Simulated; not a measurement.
MnPt:

```
Pt Mn
1.0
     2.83000    0.00000    0.00000
     0.00000    2.83000    0.00000
     0.00000    0.00000    3.66000
Pt Mn
1 1
Direct
  0.50000 0.50000 0.50000
  0.00000 0.00000 0.00000
```

```yaml
Program: an electronic-structure code
Task: relaxation of cell and atoms
Functional: PBE0
Potentials_or_basis: built-in PAW
Cutoff: "420 eV (not typed: the program's choice for these potentials)"
k_mesh: 5 × 5 × 4
Occupations: fermi-dirac, width 0.05 eV
Spin: collinear spin, ferromagnetic start
Starting_moments: "[0.0, 4.0] μB"
```

At the start: volume 14.66 Å³/atom.

Question: How do energy, volume and symmetry change on relaxing?

Answer: It ends after 6 steps and the volume is 15.17 Å³/atom (+3.5 %); space group P4/mmm (No. 123, to 0.05 Å); moment 4.50 μB per cell.

Step by step:
```tsv
step	energy change (eV)	largest force (eV/Å)	volume (Å³)
1	0.0000	0.0000	29.31
2	-0.1376	0.0000	30.91
3	-0.1479	0.0000	30.52
4	-0.1489	0.0000	30.33
5	-0.1489	0.0000	30.33
6	-0.1497	0.0000	30.33
```

Final structure:
```yaml
crystal:
  lattice:
    - [2.97265, 0.00000, 0.00000]
    - [0.00000, 2.97265, 0.00000]
    - [0.00000, 0.00000, 3.43265]
  atoms:
    - { symbol: Pt, position: [0.50000, 0.50000, 0.50000] }
    - { symbol: Mn, position: [0.00000, 0.00000, 0.00000] }
```

Caveat: the k mesh is coarse (spacing up to 0.44 Å⁻¹), so the values aren't converged, least of all with exact exchange; the magnetic or orbital state may not be the lowest; the plane-wave basis is chosen anew once the cell has moved, so the energies of steps on either side of that aren't comparable; the PAW data sets come from PBE, with cores solved anew for the run's functional, which leaves a small shift of forces and pressure.

Time and hardware: the PBE0 cell relaxation behind this (2 atoms in its input) took 4.5 min (wall time) on one NVIDIA H100 GPU, with 2 threads of AMD EPYC 7R13 (Zen 3). The host was shared, and the program was a development build.
